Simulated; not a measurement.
Space group R-3m:H (No. 166). a = 3.036 Å, b = 3.036 Å, c = 16.036 Å, α = 90.00°, β = 90.00°, γ = 120.00°
```
atom site symmetry x y z
  Na    3b       -3m  0.6667  0.3333  0.8333
  Cr    3a       -3m  0.0000  0.0000  0.0000
   O    6c        3m  0.3333  0.6667  0.9346
```

Equation of state of this NaCrO$_{2}$ structure (not necessarily the ground state), with shape and atoms relaxed at each volume where symmetry leaves them free. These are results of an electronic-structure code, DFT PBE+U, scalar-relativistic, plane waves, PAW, not measurements.

Cutoff 420 eV; k points 9×9×9 on the computed 4-atom cell (Γ-centred); Gaussian smearing, width 0.02 eV; U_eff Cr 3.70 eV on the d shells (Löwdin-orthogonalised atomic orbitals); collinear spin.

```json
{"V (Å³/atom)": "9.387", "E − E(largest V) (meV/atom)": "38.94", "P (GPa)": "20.11", "gap on mesh (eV)": "3.17"}
{"V (Å³/atom)": "9.707", "E − E(largest V) (meV/atom)": "5.30", "P (GPa)": "13.77", "gap on mesh (eV)": "3.11"}
{"V (Å³/atom)": "10.027", "E − E(largest V) (meV/atom)": "-16.66", "P (GPa)": "8.42", "gap on mesh (eV)": "3.04"}
{"V (Å³/atom)": "10.347", "E − E(largest V) (meV/atom)": "-28.82", "P (GPa)": "3.88", "gap on mesh (eV)": "2.97"}
{"V (Å³/atom)": "10.667", "E − E(largest V) (meV/atom)": "-32.63", "P (GPa)": "0.03", "gap on mesh (eV)": "2.91"}
{"V (Å³/atom)": "10.987", "E − E(largest V) (meV/atom)": "-29.34", "P (GPa)": "-3.21", "gap on mesh (eV)": "2.84"}
{"V (Å³/atom)": "11.307", "E − E(largest V) (meV/atom)": "-20.11", "P (GPa)": "-5.97", "gap on mesh (eV)": "2.78"}
{"V (Å³/atom)": "11.734", "E − E(largest V) (meV/atom)": "0.00", "P (GPa)": "-9.01", "gap on mesh (eV)": "2.70"}
```

Question: Fit a third-order Birch–Murnaghan equation to E(V).

Answer: V0 = 10.67 Å³/atom, B0 = 117 GPa, B0' = 4.5.

The state reached may not be the lowest one. The cell holds one magnetic atom, so it can only be ferromagnetic; an antiferromagnetic order may lie lower.

Cost: 8 runs of about 8.7 core-minutes in all, on Arm Neoverse V1 (shared hosts).